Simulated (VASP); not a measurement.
# CoO: local potentials

CoO, Fm-3m (no. 225), 2 atoms in the cell. PBEsol, local potentials; PAW potentials Co, O (PBE set).

## Input

INCAR.step1:
```
ALGO = Normal ; EDIFF = 1E-6
ENCUT = 750 ; GGA = PS
ISMEAR = 0 ; ISPIN = 2
KPAR = 2 ; LASPH = T
LCHARG = F ; LMAXMIX = 4
LREAL = F ; LVHAR = T
LWAVE = T ; MAGMOM = 2 0
NBANDS = 18 ; NELM = 120
PREC = Accurate ; SIGMA = 0.05
```

INCAR.step2, as INCAR.step1 but for:
```
- LVHAR = T
- LWAVE = T
+ ISTART = 1
+ LVTOT = T
+ LWAVE = F
```

KPOINTS:
```
Automatic mesh
0
Gamma
  12 12 12
  0 0 0
```

POSCAR:
```
CoO
1.0
    0.0000000000      2.1315000000      2.1315000000
    2.1315000000      0.0000000000      2.1315000000
    2.1315000000      2.1315000000      0.0000000000
Co O
1 1
Direct
    0.0000000000      0.0000000000      0.0000000000
    0.5000000000      0.5000000000      0.5000000000
```

Commands (each step's output is kept before the next begins):
```
cat potpaw_PBE.64/Co/POTCAR potpaw_PBE.64/O/POTCAR > POTCAR
cp INCAR.step1 INCAR
mpirun -np 2 vasp_std > vasp.out
mv LOCPOT LOCPOT.hartree
cp INCAR.step2 INCAR
mpirun -np 2 vasp_std > vasp.out
mv LOCPOT LOCPOT.total
```

## Result

- Top filled level over the potential at the emptiest point (eV): -2.58
- Mean exchange-correlation potential (eV): -12.96
- Exchange-correlation potential at the emptiest point (eV): -7.43

Limits: the top filled level is the valence top on the mesh where the run has a gap and the Fermi level where it has none, and both move with the k mesh; the moments start parallel and no Hubbard U is used, which isn't the ground state of many such compounds; one Co atom in the cell forces ferromagnetic order, where such compounds are often antiferromagnetic.

VASP 6.6.1 took 29 s on 2 cores (Intel Xeon 6975P-C (Granite Rapids)), a shared host.
